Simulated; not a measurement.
Energy ranking of ScTaN2 structures

All numbers below come from an electronic-structure code, DFT PBE, scalar-relativistic, plane waves, PAW. All cells share a 420 eV cutoff and Γ-centred k meshes spaced at most about 0.3 Å⁻¹ (about 0.25 or finer for metals, 2π included). No spin polarisation.

Formation energies are uncorrected and refer to the elements' standard structures at the same level (N₂ as a molecule).

All energies are static (0 K, no zero-point motion). Larger cells and other orderings weren't all tried, so the list isn't exhaustive. Spin–orbit coupling, which can matter for Ta, is left out.

Invented guesses and database cells were relaxed alike, and ends that match in structure were merged. ΔE counts from the first row. Coordination counts N atoms around Sc and Ta (those within 1.25 times the shortest such distance or 1.15 times the sum of covalent radii; the shortest distance is added where it is long for a bond). The ends were matched against large subsets of the Crystallography Open Database and the Materials Project, so a missing match doesn't prove that a structure is unreported.

| # | reached from | type and space group | atoms | Å³/atom | coordination | ΔE (meV/atom) | gap on mesh (eV) | in databases |
| --- | --- | --- | --- | --- | --- | --- | --- | --- |
| 1 | a Materials Project cell | P6_3/mmc (No. 194) | 8 | 10.8 | Sc 6, Ta 6 | 0 | 0.00 | Materials Project |
| 2 | SmYS2 type (R-3m) | R-3m (No. 166) | 4 | 10.9 | Sc 6, Ta 6 | 123 | 0.00 | no match |
| 3 | SrCeN2 type (C2), changed on relaxing | I4_1/amd (No. 141) | 8 | 10.9 | Sc 6, Ta 6 | 138 | 0.00 | no match |
| 4 | LaGdN2 type (P4/mmm) | P4/mmm (No. 123) | 4 | 10.9 | Sc 6, Ta 6 | 163 | 0.00 | no match |
| 5 | random cell | P-3m1 (No. 164) | 4 | 11.3 | Sc 6, Ta 6 | 391 | 0.00 | no match |
| 6 | random cell | P4/mmm (No. 123) | 4 | 11.7 | Sc 4, Ta 8 | 1229 | 0.00 | no match |
| 7 | random cell | Cmmm (No. 65) | 4 | 15.5 | Sc 4, Ta 2 | 1492 | 0.00 | no match |
| 8 | random cell | P6/mmm (No. 191) | 4 | 18.1 | Sc 12 from 3.7 Å, Ta 6 | 2594 | 0.00 | no match |

The lowest: Space group P6_3/mmc (No. 194), hexagonal, a = 3.072 Å, c = 10.616 Å. Sc has 6 N at 2.21 Å, 6 Sc at 3.07 Å and 6 Ta at 3.19 Å; around Ta lie 6 N at 2.22 Å, 6 Ta at 3.07 Å and 6 Sc at 3.19 Å; N is surrounded by 3 Sc at 2.21 Å and 3 Ta at 2.22 Å. Its energy over the elements is −1.64 eV/atom. A negative formation energy is needed for stability but isn't enough: competing phases decide. Materials Project cells can be hypothetical, and an observed structure of this formula, if there is one, may be missing.

```cif
data_structure
_symmetry_space_group_name_H-M 'P 1'
_symmetry_Int_Tables_number 1
_cell_length_a 3.0723
_cell_length_b 3.0723
_cell_length_c 10.6156
_cell_angle_alpha 90.000
_cell_angle_beta 90.000
_cell_angle_gamma 120.000
_cell_volume 86.78
loop_
_atom_site_label
_atom_site_type_symbol
_atom_site_fract_x
_atom_site_fract_y
_atom_site_fract_z
_atom_site_occupancy
Sc1 Sc 0.00000 0.00000 0.50000 1
Sc2 Sc 0.00000 0.00000 0.00000 1
Ta1 Ta 0.66667 0.33333 0.75000 1
Ta2 Ta 0.33333 0.66667 0.25000 1
N1 N 0.66667 0.33333 0.12451 1
N2 N 0.33333 0.66667 0.87549 1
N3 N 0.33333 0.66667 0.62451 1
N4 N 0.66667 0.33333 0.37549 1
```

The second: Space group R-3m (No. 166), trigonal, a = 3.127 Å, c = 15.516 Å. Sc is surrounded by 6 N at 2.24 Å, 6 Sc at 3.13 Å and 6 Ta at 3.15 Å; Ta is surrounded by 6 N at 2.20 Å, 6 Ta at 3.13 Å and 6 Sc at 3.15 Å; around N lie 3 Ta at 2.20 Å and 3 Sc at 2.24 Å. Counting N atoms around Sc and Ta, the first and the second both have Sc 6, Ta 6. Cells relaxed within their symmetry can be saddle points.

```cif
data_structure
_symmetry_space_group_name_H-M 'P 1'
_symmetry_Int_Tables_number 1
_cell_length_a 5.4781
_cell_length_b 5.4781
_cell_length_c 5.4781
_cell_angle_alpha 33.163
_cell_angle_beta 33.163
_cell_angle_gamma 33.163
_cell_volume 43.79
loop_
_atom_site_label
_atom_site_type_symbol
_atom_site_fract_x
_atom_site_fract_y
_atom_site_fract_z
_atom_site_occupancy
Sc1 Sc 0.50000 0.50000 0.50000 1
Ta1 Ta 0.00000 0.00000 0.00000 1
N1 N 0.25188 0.25188 0.25188 1
N2 N 0.74812 0.74812 0.74812 1
```

Some candidate types were left out of the draw beforehand, so a known form may be missing.
